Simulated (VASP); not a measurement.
Wanted: the native input for a VASP 6.6.1 run.

* Task: relaxation of cell and atoms
* Functional: LDA
* Potentials or basis: VASP PAW LDA potentials, release 64 (Ag, I)
* Cutoff: 600 eV
* k mesh: 8 × 8 × 8
* Occupations: gaussian, width 0.03 eV
* Spin: no spin polarisation
* Further INCAR settings: ALGO = Normal; EDIFF = 1e-06; IBRION = 2; EDIFFG = -0.01; NSW = 90; ISIF = 3

The structure of AgI lies in POSCAR:

```
AgI
1.0
    0.0000000000      3.0845000000      3.0845000000
    3.0845000000      0.0000000000      3.0845000000
    3.0845000000      3.0845000000      0.0000000000
Ag I
1 1
Direct
    0.0000000000      0.0000000000      0.0000000000
    0.5000000000      0.5000000000      0.5000000000
```

Measurements of this composition are mostly on another form, of space group No. 229.

One way to write it, as run:

INCAR

```
SYSTEM = AgI
PREC     = Accurate       ! precision mode
ENCUT    = 600            ! plane-wave cutoff, eV
EDIFF    = 1E-6           ! SCF threshold, eV
ISMEAR   = 0              ! smearing method
SIGMA    = 0.03           ! smearing width, eV
LREAL    = .FALSE.        ! projectors in reciprocal space
LASPH    = .TRUE.         ! aspherical terms in the spheres
NELM     = 80             ! most SCF steps
ALGO     = Normal         ! electronic algorithm
ISIF     = 3              ! what is computed and relaxed
LWAVE    = .FALSE.        ! write WAVECAR
LCHARG   = .FALSE.        ! write CHGCAR
IBRION   = 2              ! ionic algorithm
NSW      = 90             ! ionic steps
EDIFFG   = -0.01          ! ionic threshold
```

KPOINTS

```
Automatic mesh
0
G
  8 8 8
  0 0 0
```

Potentials or basis: VASP PAW LDA potentials, release 64 (Ag, I).

Run with:

```sh
$ cat potpaw_LDA.64/Ag/POTCAR potpaw_LDA.64/I/POTCAR > POTCAR
$ mpirun -np 1 vasp_std > vasp.out
```

Results of the run:

```json
{"Relaxed volume": "25.69 Å³/atom", "Relaxed cell": "a = 4.173 Å, b = 4.173 Å, c = 4.173 Å, α = 60.00°, β = 60.00°, γ = 60.00°", "Space group after relaxing (to 0.05 Å)": "Fm-3m (No. 225)", "Energy gained by relaxing": "68.2 meV/atom", "Ionic steps": "16", "Pressure after relaxing": "0.0 GPa", "Band gap on the k mesh": "0.18 eV, indirect (least direct gap 2.58 eV)"}
```

Caveat: spin-orbit coupling is left out, which moves the levels of the heavy elements.

Wall time 84 s on 1 thread of Intel(R) Xeon(R) Platinum 8488C (Sapphire Rapids), with other jobs on the host, peak memory 0.19 GiB.
